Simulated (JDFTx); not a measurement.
# KNiF3 (Pm-3m) in JDFTx: a series of runs

Aim: see how the results for KNiF3 move with the level of theory and the settings. Levels: LDA, PBEsol. Tasks: relaxation of cell and atoms.

Program: JDFTx 1.7.0 (patched build). These are calculated values, not measurements. Logs are shortened: lines on timing, memory, paths and dates and some standing lists are left out, and cuts for length are marked. The log counts tension as positive stress, the text compression.

## (1) The crystal as given

It takes space group Pm-3m (No. 221, cubic). Conventional cell: a = 4.000 Å, b = 4.000 Å, c = 4.000 Å, α = 90.00°, β = 90.00°, γ = 90.00°. Ni (site symmetry m-3m) has 6 F at 2.00 Å as nearest neighbours. K (site symmetry m-3m) is surrounded by 12 F at 2.83 Å. F (site symmetry 4/mmm) is surrounded by 2 Ni at 2.00 Å.

## (2) Relaxation of cell and atoms, LDA, collinear spin, ferromagnetic start

KNiF3.in reads:

```
lattice Cubic 7.5589044985
coords-type Lattice
ion Ni     0.5000000000     0.5000000000     0.5000000000 1
ion K      0.0000000000     0.0000000000     0.0000000000 1
ion F      0.5000000000     0.0000000000     0.5000000000 1
ion F      0.0000000000     0.5000000000     0.5000000000 1
ion F      0.5000000000     0.5000000000     0.0000000000 1

ion-species pseudo/Ni.upf
ion-species pseudo/K.upf
ion-species pseudo/F.upf
elec-cutoff 49 392
elec-ex-corr lda-PW
kpoint-folding 3 3 3
elec-smearing Fermi 0.0018374661
elec-n-bands 33
spintype z-spin
initial-magnetic-moments Ni 1
elec-initial-magnetization 1 no
electronic-SCF nIterations 100 energyDiffThreshold 1e-09
electronic-minimize nIterations 30 energyDiffThreshold 1e-7
forces-output-coords Cartesian
lattice-minimize nIterations 40 energyDiffThreshold 1e-6

dump-name run.$VAR
dump End Ecomponents EigStats BandEigs Kpoints Forces Stress ElecDensity Dtot
```

Potentials or basis: PseudoDojo-SR-LDA-0.4.1-standard with smoothed tails.

On the command line:

```sh
> jdftx -c 2 -i KNiF3.in -o KNiF3.out
```

Output:

```text
*************** JDFTx 1.7.0 (patched build) ***************

Input parsed successfully to the following command list (including defaults):
[... the input with its defaults ...]

---------- Setting up symmetries ----------

Found 48 point-group symmetries of the bravais lattice
Found 48 space-group symmetries with basis
Applied RMS atom displacement 0 bohrs to make symmetries exact.

---------- Initializing the Grid ----------
R =
[       7.5589            0            0  ]
[            0       7.5589            0  ]
[            0            0       7.5589  ]
unit cell volume = 431.893
G =
[    0.83123          0          0  ]
[          0    0.83123          0  ]
[          0          0    0.83123  ]
Minimum fftbox size, Smin = [  68  68  68  ]
Chosen fftbox size, S = [  70  70  70  ]

---------- Initializing tighter grid for wavefunction operations ----------
R =
[       7.5589            0            0  ]
[            0       7.5589            0  ]
[            0            0       7.5589  ]
unit cell volume = 431.893
G =
[    0.83123          0          0  ]
[          0    0.83123          0  ]
[          0          0    0.83123  ]
Minimum fftbox size, Smin = [  48  48  48  ]
Chosen fftbox size, S = [  48  48  48  ]

---------- Exchange Correlation functional ----------
Initalized Slater LDA exchange.
Initalized Perdew-Wang LDA correlation.

---------- Setting up pseudopotentials ----------
Width of ionic core gaussian charges (only for fluid interactions / plotting) set to 0

Reading pseudopotential file 'pseudo/Ni.upf':
  'Ni' pseudopotential, 'SLA  PW   NOGX NOGC' functional
  Generated using ONCVPSP code by D. R. Hamann
  18 valence electrons, 4 orbitals, 6 projectors, 1001 radial grid points, with lMax = 2
    3S    l: 0   occupation:  2.0   eigenvalue: -4.060835
    3P    l: 1   occupation:  6.0   eigenvalue: -2.618750
    3D    l: 2   occupation:  8.0   eigenvalue: -0.335900
    4S    l: 0   occupation:  2.0   eigenvalue: -0.215335
  Core radius for overlap checks: 1.60 bohrs.

Reading pseudopotential file 'pseudo/K.upf':
  'K' pseudopotential, 'SLA  PW   NOGX NOGC' functional
  Generated using ONCVPSP code by D. R. Hamann
  9 valence electrons, 3 orbitals, 6 projectors, 1001 radial grid points, with lMax = 2
    3S    l: 0   occupation:  2.0   eigenvalue: -1.292907
    3P    l: 1   occupation:  6.0   eigenvalue: -0.692317
    4S    l: 0   occupation:  1.0   eigenvalue: -0.089219
  WARNING: large normalization error in atomic orbital 2s (integral: 0.983987).
  Core radius for overlap checks: 1.56 bohrs.

Reading pseudopotential file 'pseudo/F.upf':
  'F' pseudopotential, 'SLA  PW   NOGX NOGC' functional
  Generated using ONCVPSP code by D. R. Hamann
  7 valence electrons, 2 orbitals, 5 projectors, 824 radial grid points, with lMax = 2
    2S    l: 0   occupation:  2.0   eigenvalue: -1.089583
    2P    l: 1   occupation:  5.0   eigenvalue: -0.415093
  Core radius for overlap checks: 1.56 bohrs.

Initialized 3 species with 5 total atoms.

Folded 1 k-points by 3x3x3 to 27 k-points.

---------- Setting up k-points, bands, fillings ----------
Reduced to 4 k-points under symmetry.
Computing the number of bands and number of electrons
Calculating initial fillings.
nElectrons:  48.000000   nBands: 33   nStates: 8

----- Setting up reduced wavefunction bases (one per k-point) -----
average nbasis = 7076.407 , ideal nbasis = 7075.623

---------- Setting up ewald sum ----------
Optimum gaussian width for ewald sums = 2.306078 bohr.
Real space sum over 729 unit cells with max indices [  4  4  4  ]
Reciprocal space sum over 2197 terms with max indices [  6  6  6  ]

---------- Allocating electronic variables ----------
Initializing wave functions:  linear combination of atomic orbitals
Note: number of bands (33) exceeds available atomic orbitals (27)
Ni (M=1) pseudo-atom majority spin occupations:   s ( 1 0.5 )  p ( 3 )  d ( 5 )
Ni (M=1) pseudo-atom minority spin occupations:   s ( 1 0 )  p ( 3 )  d ( 4.5 )
K pseudo-atom occupations:   s ( 2 1 )  p ( 6 )
F pseudo-atom occupations:   s ( 2 )  p ( 5 )
	FillingsUpdate:  mu: +0.750413434  nElectrons: 48.000000  magneticMoment: [ Abs: 0.50513  Tot: +0.35694 ]
LCAOMinimize: Iter:   0  F: -260.4398452024089465  |grad|_K:  2.460e-02  alpha:  1.000e+00
	FillingsUpdate:  mu: +0.755576859  nElectrons: 48.000000  magneticMoment: [ Abs: 0.34154  Tot: +0.21005 ]
LCAOMinimize: Iter:   1  F: -261.1147663434034598  |grad|_K:  2.744e-02  alpha:  1.093e-01  linmin: -1.802e-02  cgtest:  7.277e-01
	FillingsUpdate:  mu: +0.774309835  nElectrons: 48.000000  magneticMoment: [ Abs: 0.49517  Tot: +0.47630 ]
[... 36 lines of inner loops ...]
LCAOMinimize: Iter:  14  F: -264.7128547849832785  |grad|_K:  3.611e-06  alpha:  9.923e-01  linmin:  2.032e-04  cgtest:  1.963e-01
	FillingsUpdate:  mu: +0.315693441  nElectrons: 48.000000  magneticMoment: [ Abs: 0.05881  Tot: -0.02534 ]
LCAOMinimize: Iter:  15  F: -264.7128548114587261  |grad|_K:  1.926e-06  alpha:  4.664e-01  linmin:  3.738e-05  cgtest: -2.763e-03
LCAOMinimize: Converged (|Delta F|<1.000000e-06 for 2 iters).

--------- Lattice Minimization ---------

-------- Electronic minimization -----------
Will mix electronic density at each iteration.
	FillingsUpdate:  mu: +0.315693441  nElectrons: 48.000000  magneticMoment: [ Abs: 0.05881  Tot: -0.02534 ]
	FillingsUpdate:  mu: +0.312299020  nElectrons: 48.000000  magneticMoment: [ Abs: 0.05881  Tot: -0.02534 ]
SCF: Cycle:  0   F: -264.776873692702623   dF: -6.402e-02   |Residual|: 3.229e-01   |deigs|: 1.063e-01
	FillingsUpdate:  mu: +0.261958336  nElectrons: 48.000000  magneticMoment: [ Abs: 0.03058  Tot: -0.01990 ]
SCF: Cycle:  1   F: -264.837829336848131   dF: -6.096e-02   |Residual|: 4.586e-02   |deigs|: 4.439e-02
	FillingsUpdate:  mu: +0.250078809  nElectrons: 48.000000  magneticMoment: [ Abs: 0.01990  Tot: -0.01685 ]
SCF: Cycle:  2   F: -264.839233656265037   dF: -1.404e-03   |Residual|: 3.117e-02   |deigs|: 1.060e-02
	FillingsUpdate:  mu: +0.255896773  nElectrons: 48.000000  magneticMoment: [ Abs: 0.01650  Tot: -0.01468 ]
SCF: Cycle:  3   F: -264.840076507294611   dF: -8.429e-04   |Residual|: 1.383e-02   |deigs|: 5.168e-03
	FillingsUpdate:  mu: +0.261423149  nElectrons: 48.000000  magneticMoment: [ Abs: 0.00931  Tot: -0.00835 ]
SCF: Cycle:  4   F: -264.840064988508743   dF: +1.152e-05   |Residual|: 1.217e-02   |deigs|: 4.142e-03
	FillingsUpdate:  mu: +0.259315433  nElectrons: 48.000000  magneticMoment: [ Abs: 0.00739  Tot: -0.00683 ]
SCF: Cycle:  5   F: -264.840147208078349   dF: -8.222e-05   |Residual|: 4.166e-03   |deigs|: 1.635e-03
	FillingsUpdate:  mu: +0.258399751  nElectrons: 48.000000  magneticMoment: [ Abs: 0.00454  Tot: -0.00408 ]
[... 55 lines left out ...]
# Energy components:
   Eewald =     -151.4766296590392756
       EH =       99.8158277434516492
     Eloc =     -283.1543525199479063
      Enl =      -30.7818219694854882
      Exc =      -43.5481595137927684
 Exc_core =        6.6105051529878143
       KE =      137.6950552879615941
-------------------------------------
     Etot =     -264.8395754778644005
       TS =        0.0005862534612910
-------------------------------------
        F =     -264.8401617313256793

LatticeMinimize: Iter:   0  F: -264.840161731325679  |grad|_K:  2.985e-02

#--- Lowdin population analysis ---
# oxidation-state Ni +1.141
# magnetic-moments Ni -0.000
# oxidation-state K +0.794
# magnetic-moments K +0.000
# oxidation-state F -0.591 -0.591 -0.591
# magnetic-moments F -0.000 -0.000 -0.000
[... 412 lines left out ...]
# Energy components:
   Eewald =     -156.6224493560546591
       EH =       96.8535520890017381
     Eloc =     -275.2199001740426070
      Enl =      -30.8255732474089683
      Exc =      -43.6624360317004658
 Exc_core =        6.6105052806484821
       KE =      138.0198865725272981
-------------------------------------
     Etot =     -264.8464148670291252
       TS =        0.0005857308954953
-------------------------------------
        F =     -264.8470005979246480

LatticeMinimize: Iter:   5  F: -264.847000597924648  |grad|_K:  7.830e-06  alpha:  1.060e-01  linmin: -1.000e+00
LatticeMinimize: Converged (|Delta F|<1.000000e-06 for 2 iters).

#--- Lowdin population analysis ---
# oxidation-state Ni +1.137
# magnetic-moments Ni -0.000
# oxidation-state K +0.795
# magnetic-moments K +0.000
# oxidation-state F -0.588 -0.588 -0.588
# magnetic-moments F -0.000 -0.000 -0.000

Dumping 'run.eigStats' ...
	eMin: -3.450584 at state 4 ( [ +0.000000 +0.000000 +0.000000 ] spin -1 )
	HOMO: +0.300939 at state 1 ( [ +0.000000 +0.000000 +0.333333 ] spin 1 )
	mu  : +0.325029
	LUMO: +0.330860 at state 7 ( [ +0.333333 +0.333333 +0.333333 ] spin -1 )
	eMax: +0.809521 at state 0 ( [ +0.000000 +0.000000 +0.000000 ] spin 1 )
	HOMO-LUMO gap: +0.029921
	Optical gap  : +0.047334 at state 7 ( [ +0.333333 +0.333333 +0.333333 ] spin -1 )
Done!
[note: the HOMO, LUMO and gaps printed at the end count levels as full or empty at half filling, so they show a gap where a level is partly filled]
```

Wall time 2.4 min (2 threads of Intel Xeon 6975P-C (Granite Rapids), shared host); peak memory 0.21 GiB.

These settings aren't checked as converged: the numbers below hold their error.

Results:

```yaml
Free_energy: -7206.8540 eV
Relaxed_volume: 11.58 Å³/atom
Relaxed_cell: a = 3.869 Å, b = 3.869 Å, c = 3.869 Å, α = 90.00°, β = 90.00°, γ = 90.00°
Space_group_after_relaxing_to_0.05_Å: Pm-3m (No. 221)
Energy_gained_by_relaxing: 37.2 meV/atom
Ionic_steps: 6
Pressure_after_relaxing: 0.0 GPa
Band_gap_on_the_k_mesh: none (metal or under the smearing width)
Net_moment: 0.00 μB per cell
Absolute_moment: 0.00 μB per cell
Loewdin_charges: Ni +1.14; K +0.80; F -0.59 e
```

Caveat: the k mesh is coarse (spacing up to 0.52 Å⁻¹), so the values aren't converged; the starting moments collapsed, and a magnetic state may lie lower; the plane waves are those of the starting cell, so after so large a change of volume the result is rough; semilocal functionals often make such compounds metallic where correlation or magnetic order opens a gap, which also shifts bond lengths.

## (3) Relaxation of cell and atoms, PBEsol, collinear spin, ferromagnetic start

KNiF3.in reads:

```
lattice \
    7.5589044985     0.0000000000     0.0000000000 \
    0.0000000000     7.5589044985     0.0000000000 \
    0.0000000000     0.0000000000     7.5589044985
coords-type Cartesian
ion Ni     3.7794522493     3.7794522493     3.7794522493 1
ion K      0.0000000000     0.0000000000     0.0000000000 1
ion F      3.7794522493     0.0000000000     3.7794522493 1
ion F      0.0000000000     3.7794522493     3.7794522493 1
ion F      3.7794522493     3.7794522493     0.0000000000 1

ion-species pseudo/Ni.upf
ion-species pseudo/K.upf
ion-species pseudo/F.upf
elec-cutoff 49 392
elec-ex-corr gga-PBEsol
kpoint-folding 3 3 3
elec-smearing Fermi 0.0018374661
elec-n-bands 33
spintype z-spin
initial-magnetic-moments Ni 1
elec-initial-magnetization 1 no
electronic-SCF nIterations 100 energyDiffThreshold 1e-09
electronic-minimize nIterations 30 energyDiffThreshold 1e-7
forces-output-coords Cartesian
lattice-minimize nIterations 40 energyDiffThreshold 1e-6

dump-name run.$VAR
dump End Ecomponents EigStats BandEigs Kpoints Forces Stress
```

Potentials or basis: PseudoDojo-SR-PBEsol-0.4.1-standard with smoothed tails.

On the command line:

```sh
> jdftx -c 2 -i KNiF3.in -o KNiF3.out
```

It took 2.3 min on 2 threads of Intel Xeon 6975P-C (Granite Rapids), shared host; peak memory 0.24 GiB.

The run converged, but some of its settings lie outside the range that counts as converged, so its numbers aren't taken as properties of the crystal.

Results:

```yaml
Free_energy: -7197.9367 eV
Relaxed_volume: 12.27 Å³/atom
Relaxed_cell: a = 3.944 Å, b = 3.944 Å, c = 3.944 Å, α = 90.00°, β = 90.00°, γ = 90.00°
Space_group_after_relaxing_to_0.05_Å: Pm-3m (No. 221)
Energy_gained_by_relaxing: 6.3 meV/atom
Ionic_steps: 6
Pressure_after_relaxing: 0.0 GPa
Band_gap_on_the_k_mesh: none (metal or under the smearing width)
Net_moment: 0.00 μB per cell
Absolute_moment: 0.00 μB per cell
Loewdin_charges: Ni +1.15; K +0.80; F -0.60 e
```

Caveat: the k mesh is coarse (spacing up to 0.52 Å⁻¹), so the values aren't converged; the starting moments collapsed, and a magnetic state may lie lower; semilocal functionals often make such compounds metallic where correlation or magnetic order opens a gap, which also shifts bond lengths.
